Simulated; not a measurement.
Input, command and steps of a relaxation.

```yaml
crystal:
  lattice:
    - [4.654, 0.0, 0.0]
    - [0.0, 4.654, 0.0]
    - [0.0, 0.0, 7.962]
  atoms:
    - { symbol: Ba, position: [0.5, 0.0, 0.1704] }
    - { symbol: Ba, position: [0.0, 0.5, 0.8296] }
    - { symbol: I, position: [0.5, 0.0, 0.6522] }
    - { symbol: I, position: [0.0, 0.5, 0.3478] }
    - { symbol: F, position: [0.0, 0.0, 0.0] }
    - { symbol: F, position: [0.5, 0.5, 0.0] }
basis:
  ecutwfc: 420
kpoints:
  mp_grid: { grid: [6, 6, 4] }
hamiltonian:
  xc: pbe
scf:
  occupations: { method: gaussian, width: 0.02 }
output:
  forces: true
  stress: true
  eigenvalues: true
relax:
  adjacent_minimum: "off"
  f_tol: 0.005
  max_steps: 80
  cell: { stress_tol: 0.05 }
```

```bash
dft run input.yaml --threads 1 --pin off --max-ram 2560MiB --backend cpu --events-out ev --progress --plain --runs-dir out
```

Theory: DFT PBE, scalar-relativistic, plane waves, PAW.

Of 10 frames 10 are shown, positions in Å and forces in eV/Å; the SCF threshold varies from step to step. Steps run on the plane waves of an earlier cell, with a Pulay correction in the pressure. The basis is chosen afresh for the last frame, the zero of the energies, and at times for earlier ones too; energy and pressure step there, also at an unchanged geometry.

```xyz
6
Lattice="4.6540 0.0000 0.0000 0.0000 4.6540 0.0000 0.0000 0.0000 7.9620" Properties=species:S:1:pos:R:3:forces:R:3 pbc="T T T" step=1 free_energy_over_end_meV_per_atom=5.31 pressure_GPa=1.25
Ba    2.3270    0.0000    1.3567    0.0000    0.0000    0.0210
Ba    0.0000    2.3270    6.6053    0.0000    0.0000   -0.0210
I     2.3270    0.0000    5.1928    0.0000    0.0000   -0.0664
I     0.0000    2.3270    2.7692    0.0000    0.0000    0.0664
F     0.0000    0.0000    0.0000    0.0000    0.0000    0.0000
F     2.3270    2.3270    0.0000    0.0000    0.0000    0.0000
6
Lattice="4.7209 0.0000 0.0000 0.0000 4.7209 0.0000 0.0000 0.0000 8.0750" Properties=species:S:1:pos:R:3:forces:R:3 pbc="T T T" step=2 free_energy_over_end_meV_per_atom=3.69 pressure_GPa=-0.47
Ba    2.3605    0.0000    1.3840    0.0000    0.0000   -0.1221
Ba    0.0000    2.3605    6.6910    0.0000    0.0000    0.1221
I     2.3605    0.0000    5.2559    0.0000    0.0000    0.0196
I     0.0000    2.3605    2.8191    0.0000    0.0000   -0.0196
F     0.0000    0.0000    0.0000    0.0000    0.0000    0.0000
F     2.3605    2.3605    0.0000    0.0000    0.0000    0.0000
6
Lattice="4.6979 0.0000 0.0000 0.0000 4.6979 0.0000 0.0000 0.0000 8.0785" Properties=species:S:1:pos:R:3:forces:R:3 pbc="T T T" step=3 free_energy_over_end_meV_per_atom=2.35 pressure_GPa=-0.01
Ba    2.3490    0.0000    1.3633    0.0000    0.0000    0.0078
Ba    0.0000    2.3490    6.7152    0.0000    0.0000   -0.0078
I     2.3490    0.0000    5.2577    0.0000    0.0000    0.0320
I     0.0000    2.3490    2.8208    0.0000    0.0000   -0.0320
F     0.0000    0.0000    0.0000    0.0000    0.0000    0.0000
F     2.3490    2.3490    0.0000    0.0000    0.0000    0.0000
6
Lattice="4.6852 0.0000 0.0000 0.0000 4.6852 0.0000 0.0000 0.0000 8.1512" Properties=species:S:1:pos:R:3:forces:R:3 pbc="T T T" step=4 free_energy_over_end_meV_per_atom=2.06 pressure_GPa=-0.05
Ba    2.3426    0.0000    1.3710    0.0000    0.0000    0.0157
Ba    0.0000    2.3426    6.7802    0.0000    0.0000   -0.0157
I     2.3426    0.0000    5.3076    0.0000    0.0000    0.0363
I     0.0000    2.3426    2.8436    0.0000    0.0000   -0.0363
F     0.0000    0.0000    0.0000    0.0000    0.0000    0.0000
F     2.3426    2.3426    0.0000    0.0000    0.0000    0.0000
6
Lattice="4.6673 0.0000 0.0000 0.0000 4.6673 0.0000 0.0000 0.0000 8.2259" Properties=species:S:1:pos:R:3:forces:R:3 pbc="T T T" step=5 free_energy_over_end_meV_per_atom=1.82 pressure_GPa=0.01
Ba    2.3337    0.0000    1.3826    0.0000    0.0000   -0.0066
Ba    0.0000    2.3337    6.8434    0.0000    0.0000    0.0066
I     2.3337    0.0000    5.3703    0.0000    0.0000    0.0038
I     0.0000    2.3337    2.8557    0.0000    0.0000   -0.0038
F     0.0000    0.0000    0.0000    0.0000    0.0000    0.0000
F     2.3337    2.3337    0.0000    0.0000    0.0000    0.0000
6
Lattice="4.6649 0.0000 0.0000 0.0000 4.6649 0.0000 0.0000 0.0000 8.2536" Properties=species:S:1:pos:R:3:forces:R:3 pbc="T T T" step=6 free_energy_over_end_meV_per_atom=1.86 pressure_GPa=-0.01
Ba    2.3324    0.0000    1.3827    0.0000    0.0000    0.0015
Ba    0.0000    2.3324    6.8709    0.0000    0.0000   -0.0015
I     2.3324    0.0000    5.3931    0.0000    0.0000    0.0018
I     0.0000    2.3324    2.8604    0.0000    0.0000   -0.0018
F     0.0000    0.0000    0.0000    0.0000    0.0000    0.0000
F     2.3324    2.3324    0.0000    0.0000    0.0000    0.0000
6
Lattice="4.6649 0.0000 0.0000 0.0000 4.6649 0.0000 0.0000 0.0000 8.2536" Properties=species:S:1:pos:R:3:forces:R:3 pbc="T T T" step=7 free_energy_over_end_meV_per_atom=0.27 pressure_GPa=0.09
Ba    2.3324    0.0000    1.3827    0.0000    0.0000    0.0015
Ba    0.0000    2.3324    6.8709    0.0000    0.0000   -0.0015
I     2.3324    0.0000    5.3931    0.0000    0.0000    0.0020
I     0.0000    2.3324    2.8604    0.0000    0.0000   -0.0020
F     0.0000    0.0000    0.0000    0.0000    0.0000    0.0000
F     2.3324    2.3324    0.0000    0.0000    0.0000    0.0000
6
Lattice="4.6553 0.0000 0.0000 0.0000 4.6553 0.0000 0.0000 0.0000 8.3358" Properties=species:S:1:pos:R:3:forces:R:3 pbc="T T T" step=8 free_energy_over_end_meV_per_atom=0.23 pressure_GPa=0.02
Ba    2.3276    0.0000    1.3900    0.0000    0.0000   -0.0001
Ba    0.0000    2.3276    6.9458    0.0000    0.0000    0.0001
I     2.3276    0.0000    5.4546    0.0000    0.0000    0.0037
I     0.0000    2.3276    2.8812    0.0000    0.0000   -0.0037
F     0.0000    0.0000    0.0000    0.0000    0.0000    0.0000
F     2.3276    2.3276    0.0000    0.0000    0.0000    0.0000
6
Lattice="4.6504 0.0000 0.0000 0.0000 4.6504 0.0000 0.0000 0.0000 8.3756" Properties=species:S:1:pos:R:3:forces:R:3 pbc="T T T" step=9 free_energy_over_end_meV_per_atom=0.28 pressure_GPa=0.00
Ba    2.3252    0.0000    1.3929    0.0000    0.0000   -0.0008
Ba    0.0000    2.3252    6.9827    0.0000    0.0000    0.0008
I     2.3252    0.0000    5.4863    0.0000    0.0000    0.0012
I     0.0000    2.3252    2.8893    0.0000    0.0000   -0.0012
F     0.0000    0.0000    0.0000    0.0000    0.0000    0.0000
F     2.3252    2.3252    0.0000    0.0000    0.0000    0.0000
6
Lattice="4.6504 0.0000 0.0000 0.0000 4.6504 0.0000 0.0000 0.0000 8.3756" Properties=species:S:1:pos:R:3:forces:R:3 pbc="T T T" step=10 free_energy_over_end_meV_per_atom=0.00 pressure_GPa=0.01
Ba    2.3252    0.0000    1.3929    0.0000    0.0000   -0.0009
Ba    0.0000    2.3252    6.9827    0.0000    0.0000    0.0009
I     2.3252    0.0000    5.4863    0.0000    0.0000    0.0012
I     0.0000    2.3252    2.8893    0.0000    0.0000   -0.0012
F     0.0000    0.0000    0.0000    0.0000    0.0000    0.0000
F     2.3252    2.3252    0.0000    0.0000    0.0000    0.0000
```